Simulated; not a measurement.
**BiClO: the band gap up the ladder of functionals**

An exercise on one series of results from a longer session: the logs are not shown, and one member is left open.

Code: an electronic-structure code. PAW datasets, plane waves. Calculated at 0 K for a non-magnetic cell.

## The system as given

The cell was relaxed beforehand with r2SCAN+rVV10.

It is tetragonal, P4/nmm (No. 129); a = 3.887 Å, c = 7.372 Å in the conventional setting, 18.56 Å³ an atom. Bi has 4 O at 2.31 Å and 4 Cl at 3.05 Å; Cl has 4 Bi at 3.05 Å and 4 O at 3.24 Å; O has 4 Bi at 2.31 Å and 4 Cl at 3.24 Å.

The structure in full:

```
Bi Cl O
1.0
     3.88709    0.00000    0.00000
     0.00000    3.88709    0.00000
     0.00000    0.00000    7.37179
Bi Cl O
2 2 2
Direct
  0.50000 0.00000 0.32993
  0.00000 0.50000 0.67007
  0.00000 0.50000 0.14913
  0.50000 0.00000 0.85087
  0.00000 0.00000 0.50000
  0.50000 0.50000 0.50000
```

The first run:

input.yaml

```yaml
crystal:
  lattice:
    - [3.8870890945, 0.0, 0.0]
    - [0.0, 3.8870890945, 0.0]
    - [0.0, 0.0, 7.3717853593]
  atoms:
    - { symbol: Bi, position: [0.5, 0.0, 0.329930776] }
    - { symbol: Bi, position: [0.0, 0.5, 0.670069224] }
    - { symbol: Cl, position: [0.0, 0.5, 0.1491272607] }
    - { symbol: Cl, position: [0.5, 0.0, 0.8508727393] }
    - { symbol: O, position: [0.0, 0.0, 0.5] }
    - { symbol: O, position: [0.5, 0.5, 0.5] }
kpoints:
  mp_grid: { grid: [6, 6, 4] }
  band_path:
    path:
      - [[0.0, 0.0, 0.0], [0.0, 0.5, 0.0], [0.5, 0.5, 0.0], [0.0, 0.0, 0.0], [0.0, 0.0, 0.5], [0.0, 0.5, 0.5], [0.5, 0.5, 0.5], [0.0, 0.0, 0.5]]
      - [[0.0, 0.5, 0.0], [0.0, 0.5, 0.5]]
      - [[0.5, 0.5, 0.0], [0.5, 0.5, 0.5]]
    npoints: 10
hamiltonian:
  xc: pbe
scf:
  occupations: { method: fermi_dirac, width: 0.02 }
  n_extra_bands: 5
output:
  forces: true
  stress: true
  eigenvalues: true
```

Among the steps run: PBE band path; Single point with r2SCAN; HSE06 at the same geometry; Single point with PBE+SOC; Single point with PBE0; Single point with LDA; Quasiparticle levels, G0W0@PBE; DDH-PBE0; Single point with r2SCAN0.

One of the session's tables, all rows but one given; the rest of the session is left out.

| level | gap (eV) |
| --- | --- |
| PBE | 2.61 |
| r2SCAN | ? |
| HSE06 | 3.58 |
| PBE+SOC | 2.30 |
| PBE0 | 4.27 |
| LDA | 2.47 |
| G0W0@PBE (332 empty bands) | 3.48 |
| DDH-PBE0 | 3.70 |
| r2SCAN0 | 4.57 |

Estimate the missing values for r2SCAN.

**Answer.** gap (eV): 3.02. In the column «gap (eV)» it lies between PBE (2.61) and G0W0@PBE (332 empty bands) (3.48).

Meshes: PBE 6×6×4, r2SCAN 6×6×4, HSE06 4×4×2, PBE+SOC 6×6×4, PBE0 4×4×2, LDA 6×6×4, DDH-PBE0 4×4×2, r2SCAN0 4×4×2

What this shows: PBE+SOC gives the least gap, 2.30 eV, and r2SCAN0 the largest, 4.57 eV. PBE reaches 75 % of the G0W0@PBE value, and r2SCAN 87 %. PBE0 lies 0.69 eV above HSE06, which differs from it by screening the long-range exchange. No extrapolation in bands, cutoff or mesh was made for G0W0.

Limits of these values: Warnings in the runs' records: stress exchange threshold loose, stress scf threshold loose.
